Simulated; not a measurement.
HfN:

```
Hf N
1.0
     0.00000    2.45482    2.45482
     2.45482    0.00000    2.45482
     2.45482    2.45482    0.00000
Hf N
1 1
Direct
  0.00000 0.00000 0.00000
  0.25000 0.25000 0.25000
```

The cell comes from a database or a generator and needn't be the stable form of this composition.

Base run:

| Property | Result |
| --- | --- |
| Program | unnamed code |
| Functional | PBEsol |
| Potentials or basis | all-electron LAPW, scalar-relativistic |
| Cutoff | 392 eV |
| Density cutoff | 1568 eV |
| Basis error allowed | 0.001 eV/atom |
| k mesh | 9 × 9 × 9 |
| Occupations | fermi-dirac, width 0.05 eV |
| Spin | no spin polarisation |

Its results: pressure -5.0 GPa.

Question: The run is repeated on the same cell with these changes: functional from PBEsol to r2SCAN. What comes out?

Answer: Pressure -2.2 GPa.

Not every run made on this cell is shown here.

Wall time of the runs with 2 atoms in the input: PBEsol single point, 19 s on one thread of Arm Neoverse V2; r2SCAN band structure, 46 s on one thread of Arm Neoverse V1. This isn't a like-for-like benchmark. The hosts were shared, so the times are rough. The program was a development build.
